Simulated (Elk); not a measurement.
Bonding profile in GdCd

```yaml
crystal:
  lattice:
    - [3.75959, 0.00000, 0.00000]
    - [0.00000, 3.75959, 0.00000]
    - [0.00000, 0.00000, 3.75959]
  atoms:
    - { symbol: Gd, position: [0.50000, 0.50000, 0.50000] }
    - { symbol: Cd, position: [0.00000, 0.00000, 0.00000] }
```

Atom numbers follow the list: Gd1, Cd2.

The cell is the one relaxed in the Materials Project (mp-1031), not relaxed further here; entries there can be hypothetical.

Semilocal functionals without a Hubbard term describe localised f shells poorly; where the shell is localised, the real material differs.

Runs of this kind can end on a higher state of the open shell or of the magnetic order, so this needn't be the ground state of the method.

Spin–orbit coupling is left out, though it moves levels of the heavy atoms by tenths of an eV or more.

These are results of Elk 11.2.3 with local patches, DFT, PBE, all-electron APW+lo, Dirac cores, scalar-relativistic bands, not measurements.

Numerical set-up: a Γ-centred 9×9×9 k mesh, Fermi–Dirac smearing of 0.0544 eV, R·Kmax = 8 on the mean sphere radius, lmax = 10, spin-polarised from start moments Gd1 down, ending with a cell moment of -7.48 μB; no run of a second program bears this one out, and levels, gaps and moments can depend on Elk's basis and start.

The line runs from the nucleus of Gd1 to its nearest neighbour, Cd2 or a periodic image of it, 3.256 Å away.

Sphere radii: Gd 2.80, Cd 2.60 bohr.

The ELF can kink where the line crosses a sphere's surface.

Rows next to the minimum are withheld:

```
x (Å)  density (e/Å³)   ELF  spin density (μB/Å³)
0.110            1200  0.74                 -14.9
0.276            98.2  0.70                 -15.6
0.441            17.7  0.39                 -4.72
0.607            5.14  0.38                 -1.39
0.773            2.29  0.59                -0.452
0.938               1  0.55                 -0.16
1.104           0.441  0.32               -0.0622
2.097           0.311  0.23              -0.00298
2.263             0.6  0.26             -0.000701
2.428            1.45  0.39               0.00161
2.594            4.18  0.63               0.00342
2.759            11.9  0.76               0.00491
2.925            24.5  0.24               0.00627
3.090             335  0.77               0.00568
```

(1) Where is the density lowest on the line, and how low?

Answers

(1) 0.14 e/Å³, about 1.60 Å from Gd1, where the ELF is 0.15.

Timing: the Elk run behind this (2 atoms in its input) took 2 min on one thread (processor not recorded).
